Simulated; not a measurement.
# Polymorphs of Li₃Ga₂

The calculation used DFT PBE, scalar-relativistic, plane waves, PAW. Settings: cutoff 420 eV, Γ-centred meshes no coarser than 0.19 Å⁻¹ for metals and 0.3 Å⁻¹ for insulators (2π included), Gaussian smearing.

Temperature and zero-point effects are left out. Larger cells and other orderings weren't all tried, so the list isn't exhaustive. The k mesh leaves about 4 meV/atom of noise in metals. No run is spin-polarised.

| # | started from | space group | atoms | V (Å³/atom) | ΔE (meV/atom) | gap on mesh (eV) |
| --- | --- | --- | --- | --- | --- | --- |
| 1 | database cell | R-3m (No. 166) | 5 | 15.2 | 0 | 0.00 |
| 2 | A-type sesquioxide type, changed | P-3m1 (No. 164) | 5 | 17.9 | 95 | 0.00 |

The lowest structure: Space group R-3m (No. 166), trigonal, a = 4.372 Å, c = 13.815 Å. Li on Wyckoff site c (2 atoms of the primitive cell) has 4 Li at 2.66–2.70 Å, 4 Ga at 2.67–2.80 Å, 3 Ga at 3.10 Å and 3 Li at 3.19 Å; Li on Wyckoff site a (1 atom of the primitive cell) has 6 Li at 2.70 Å, 2 Ga at 2.77 Å and 6 Ga at 3.12 Å; Ga is coordinated by 5 Li at 2.67–2.80 Å, 3 Ga at 2.69 Å and 6 Li at 3.10–3.12 Å. Its energy against the elements is -0.33 eV/atom. Formation energies are uncorrected and refer to the lowest elemental structures computed at the same level.

```cif
data_structure
_symmetry_space_group_name_H-M 'R-3m:H'
_symmetry_Int_Tables_number 166
_cell_length_a 4.3723
_cell_length_b 4.3723
_cell_length_c 13.8150
_cell_angle_alpha 90.000
_cell_angle_beta 90.000
_cell_angle_gamma 120.000
_cell_volume 228.72
loop_
_atom_site_label
_atom_site_type_symbol
_atom_site_symmetry_multiplicity
_atom_site_Wyckoff_symbol
_atom_site_fract_x
_atom_site_fract_y
_atom_site_fract_z
_atom_site_occupancy
Li1 Li 6 c 0.66667 0.33333 0.73698 1
Li2 Li 3 a 0.00000 0.00000 0.00000 1
Ga1 Ga 6 c 0.00000 0.00000 0.79931 1
```

The second: Space group P-3m1 (No. 164), trigonal, a = 4.341 Å, c = 5.500 Å. Li on Wyckoff site a (1 atom of the primitive cell) has 6 Ga at 2.59 Å and 6 Li at 3.21 Å; around Li on Wyckoff site d (2 atoms of the primitive cell) lie 1 Ga at 2.67 Å, 4 Ga at 2.83–2.85 Å, 3 Li at 2.91 Å and 3 Li at 3.21 Å; Ga has 4 Li at 2.59–2.67 Å, 3 Ga at 2.83 Å and 4 Li at 2.83–2.85 Å.

Cost: 7 of the runs behind this needed 3.3 s to 4.2 min of wall time each (median 69 s), on 1 to 2 threads of Arm Neoverse V2 (where recorded). Some hosts were shared, so the times are rough. The program was a development build.
